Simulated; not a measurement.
## Sc on a Ti site in SrTiO3, calculated

Computed with a plane-wave PAW code (scalar-relativistic, PAW set soft_2): PBEsol, collinear spin, 420 eV cutoff, k-mesh 3×3×3.

The relaxed host crystal (Kohn–Sham gap 1.85 eV):

```
Sr Ti O
1.0
     3.89114    0.00000    0.00000
     0.00000    3.89114    0.00000
     0.00000    0.00000    3.89114
Sr Ti O
1 1 3
Direct
  0.00000 0.00000 0.00000
  0.50000 0.50000 0.50000
  0.50000 0.00000 0.50000
  0.50000 0.50000 0.00000
  0.00000 0.50000 0.50000
```

Supercell of 35 atoms, rows of the matrix [[-1,1,-1],[2,1,0],[0,-2,-1]] times the cell vectors; Sc on a Ti site at (0.500, 0.500, 0.500) in fractions of the cell above. Atoms are relaxed at the host's cell. The cell loses 1 of its 7 Ti, so this is a heavily doped crystal.

How does the lattice relax around the defect, and where do the electrons go?

Distances from the Sc atom (Å), by shell of the perfect crystal:

```
shell  perfect crystal  relaxed, charge 0
  6 O             1.95               2.02
```

```tsv
charge	moment of the cell (μB)	moment on Sc (μB)	gap of the cell on the mesh (eV)	carriers
0	0.00	0.00	0.00	in a band of the host or near its edge
```

On this mesh the host's own supercell has a gap of 1.91 eV.

At charge 0 a carrier lies in a band of the host or at its edge (levels aligned by the semicore states), so it isn't shown to be bound to the defect (semilocal functionals spread carriers too far and can miss a bound one), and no level is taken from that state.

No formation energy is given, since the neutral cell holds a carrier in a band.

Caveats: a moment set at the start was lost; the odd electron ends without a moment, so a state with one unpaired electron may lie lower; semilocal functionals make gaps too small, which shifts levels too; small supercell, so energies and levels can be off by tenths of an eV; the atoms kept the symmetry of the start, so a distorted state could lie lower.

Time and hardware: 5 of the runs behind this took 1.2 to 80 s of wall time each (median 4.6 s), on 8 threads of Arm Neoverse V2. Of these: PBEsol cell relaxation (5 atoms), 2.5 s; PBEsol single point (35 atoms), 4.6 s; PBEsol phonon run, 18 s; PBEsol relaxation (35 atoms), 80 s. Launch command: `dft run input.yaml --threads 8 --pin off --max-ram 16384MiB --backend cpu --events-out ev --progress --plain --runs-dir out`. Each time covers all that its run computed. The machines were shared, and the program was a development build.
